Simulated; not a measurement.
## P2Ru: frozen-core PAW against all-electron methods

```
P Ru
1.0
     5.11690    0.00000    0.00000
     0.00000    5.89150    0.00000
     0.00000    0.00000    2.87090
P Ru
4 2
Cartesian
  0.8274 2.1958 0.0000
  4.2895 3.6957 0.0000
  3.3859 0.7500 1.4354
  1.7310 5.1415 1.4354
  0.0000 0.0000 0.0000
  2.5585 2.9457 1.4354
```

Atoms are numbered in the order listed.

The cell is COD entry 9009913, as deposited and not checked against the literature; nothing was relaxed.

All numbers are computed: DFT, PBE, PAW with the program's default frozen-core files, scalar-relativistic; DFT, PBE, all-electron LAPW, scalar-relativistic.

For PAW: a Γ-centred 7×6×12 k mesh, Fermi–Dirac smearing of 0.05 eV, cutoff 420 eV, no spin polarisation. LAPW targets a basis error of 1 meV/atom. The runs share mesh, smearing and spin set-up. Plane-wave (PAW) pressures include the program's estimate of the Pulay term.

Stress and pressure are positive in compression.

Levels count from the top of the valence band.

PAW results:

```csv
quantity,PAW
pressure (GPa),3.79
stress xx (GPa),3.79
stress yy (GPa),3.47
stress zz (GPa),4.12
"force on P1, y (eV/Å)",-0.042
band gap (eV),0.483
highest filled level at S (eV),-0.410
lowest empty level at S (eV),2.663
highest filled level at R (eV),-0.302
lowest empty level at R (eV),1.577
highest filled level at Z (eV),-0.903
lowest empty level at Z (eV),1.186
```

(1) What does full-potential LAPW give for the same quantities?

Answers

(1) 
```csv
quantity,LAPW
pressure (GPa),3.79
stress xx (GPa),3.80
stress yy (GPa),3.45
stress zz (GPa),4.13
"force on P1, y (eV/Å)",-0.040
band gap (eV),0.490
highest filled level at S (eV),-0.406
lowest empty level at S (eV),2.668
highest filled level at R (eV),-0.301
lowest empty level at R (eV),1.583
highest filled level at Z (eV),-0.898
lowest empty level at Z (eV),1.194
```

Cost: of two timed runs behind this (inputs of 6 atoms), the shorter took 61 s of wall time and the longer 4.2 min, on 2 threads (processor not recorded). The program was a development build.
